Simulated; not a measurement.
# Computed properties of SrFeO2

```xyz
4
Lattice="3.9911 0.0000 0.0000 0.0000 3.9911 0.0000 0.0000 0.0000 3.4748" Properties=species:S:1:pos:R:3 pbc="T T T"
Sr    1.9955    1.9955    1.7374
Fe    0.0000    0.0000    0.0000
O     1.9955    0.0000    0.0000
O     0.0000    1.9955    0.0000
```

Atoms are numbered in the order listed.

The geometry is COD entry 4124111, unchecked; take it as a test cell.

Semilocal functionals without U often leave such compounds metallic or with too small a gap, and the real magnetic order may differ.

Other magnetic orders may lie lower; this is the state that the run reached.

Methods: DFT, PBE, all-electron LAPW, scalar-relativistic; DFT, PBE, PAW with the program's default frozen-core files, scalar-relativistic; DFT, PBE, all-electron PAW with datasets made for the crystal, scalar-relativistic.

For LAPW: a Γ-centred 8×8×10 k mesh, Fermi–Dirac smearing of 0.08 eV, basis error target 1 meV/atom, spin-polarised from start moments Fe2 3 μB. PAW takes a cutoff of 420 eV at this cell. The crystal-made all-electron datasets (AE datasets) take a cutoff of 440 eV at this cell. The runs share mesh, smearing and spin set-up. Values come from LAPW unless marked.

```yaml
Density_of_states_at_the_Fermi_level_0.2_eV_bin: 2.15 states/eV per cell
Pressure_at_this_cell: -3.58 GPa
Band_gap: "none: bands cross the Fermi level, a metal"
Stress_xx_yy_zz_compression_positive: -5.37, -5.37, 0.01 GPa
Bader_charges_from_the_PAW_run: Sr1 +1.52, Fe2 +1.03, O3 -1.28 e
Moments_in_the_spheres: Sr1 -0.01, Fe2 3.03, O3 0.14 μB
Moment_of_the_cell: 3.29 μB
Volume_per_atom: 13.84 Å³
```

Problem. Give the computed value. Löwdin charges (with 0.44 e of the cell spilling out of the atomic basis, so their sizes and signs hang on that basis).

Solution. Sr1 1.65, Fe2 0.95, O3 -1.08 e.

Problem. Predict this quantity. Contact hyperfine fields (crystal-made datasets).

Solution. Sr1 -2.2, Fe2 -14.5, O3 7.5 T, core polarisation included, positive along the moment of the spin-up electrons.

Cost: 3 timed runs behind this (inputs of 4 atoms) needed 26 s to 1.7 min of wall time each, on one thread (processor not recorded). The program was a development build.
